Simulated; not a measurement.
# TiNb under strains and displacements

These are results of DFT PBE, scalar-relativistic, plane waves, PAW, not measurements.

Cutoff 420 eV; k points 14×14×8 on the computed 2-atom cell (Γ-centred); Gaussian smearing, width 0.10 eV; no spin polarisation.

Reference cell:

```yaml
crystal:
  lattice:
    - [1.64100, -2.31805, 0.00000]
    - [1.64100, 2.31805, 0.00000]
    - [0.00000, 0.00000, 4.64595]
  atoms:
    - { symbol: Ti, position: [0.50000, 0.50000, 0.50000] }
    - { symbol: Nb, position: [0.00000, 0.00000, 0.00000] }
```

Each variant moves atoms of this cell by the vectors given, if any (Å), and then applies a symmetric strain (tensor components, Cartesian axes). The reference cell isn't relaxed at this level. Energies are per atom at zero smearing, counted from the lowest variant. Pressure is positive in compression.

1. no strain; moves: Ti1 (0.090, 0.000, 0.000)
2. strain (xx yy zz yz xz xy, %) 1.65 3.26 1.87 -0.11 0.20 -0.66; moves: Ti1 (0.017, -0.048, -0.032); Nb2 (-0.017, 0.048, 0.032)
3. strain (xx yy zz yz xz xy, %) 4.70 3.16 3.72 0.00 -1.00 0.00; moves: Ti1 (0.048, 0.000, -0.036); Nb2 (-0.048, 0.000, 0.036)
4. no strain; moves: Ti1 (0.000, 0.225, 0.000)

```
result  ΔE (meV/atom) P (GPa) largest force (eV/Å)
     A            0.0    -0.58                  0.30
     B          100.6   -12.82                  0.29
     C           34.3    -8.43                  0.17
     D            0.4    -0.09                  0.13
```

Which variant gave which result?

A is 1, B is 3, C is 2, D is 4.

Spin polarisation was left out, and a magnetic state may lie lower.

Time and hardware: 4 timed runs behind this (PBE single point; inputs of 2 atoms) took 14 to 41 s of wall time each, on one thread (processor not recorded). The program was a development build.
